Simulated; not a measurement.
**YS: strain energy, fitted**

YS, Fm-3m, a = 5.460 Å. The structure is a COD entry; whether it is the stable form wasn't checked. The program: PBEsol, PAW, 420 eV, Γ-centred 14×14×10 mesh on 4 atoms, Gaussian smearing 0.10 eV; no spin polarisation. Series: shear of c along a, cell held, atoms fixed by symmetry; x is the strain in per cent (engineering shear). The axes a, b, c are those of the computed cell (3.861, 3.861, 5.460 Å), along [1 1 0], [-1 1 0], [0 0 1] of the cell named above. y is the free energy over the unstrained cell, V0 = 20.350 Å³/atom. Symmetry makes y even in x.

```
x (%) y (meV/atom)
  0.0          0.00
  1.5          0.35
  3.0          1.38
  4.5          3.13
  6.0          5.66
  9.0             ?
```

Q: Fit y = c2 x² + c4 x⁴ to the other rows, turn c2 into a modulus, and predict the missing energy.

A: Least squares on the rows shown. y = 0.1516 x² + 0.0001542 x⁴. In eV per unit strain² c2 is 1.516; this is the shear stiffness (E = ½ C V0 γ²): 2 × 1.516 × 160.2 / (20.350) = 24 GPa. At x = 9.0 the fit asked for gives 13.29 meV/atom. The run gave 13.33 meV/atom, so the fit is 0.04 meV/atom too low, a small miss on the scale of the series. The form still works here, 50 % of the fitted range beyond its end.

Run times: 6 of the runs behind this (PBEsol single point; inputs of 4 atoms) needed 19 to 59 s of wall time each (median 42 s), on one thread of Arm Neoverse V1 or Arm Neoverse V2. Launch command: `dft run input.yaml --threads 1 --pin off --max-ram 2560MiB --backend cpu --events-out ev --progress --plain --runs-dir out`. The hosts were shared, and the program was a development build.
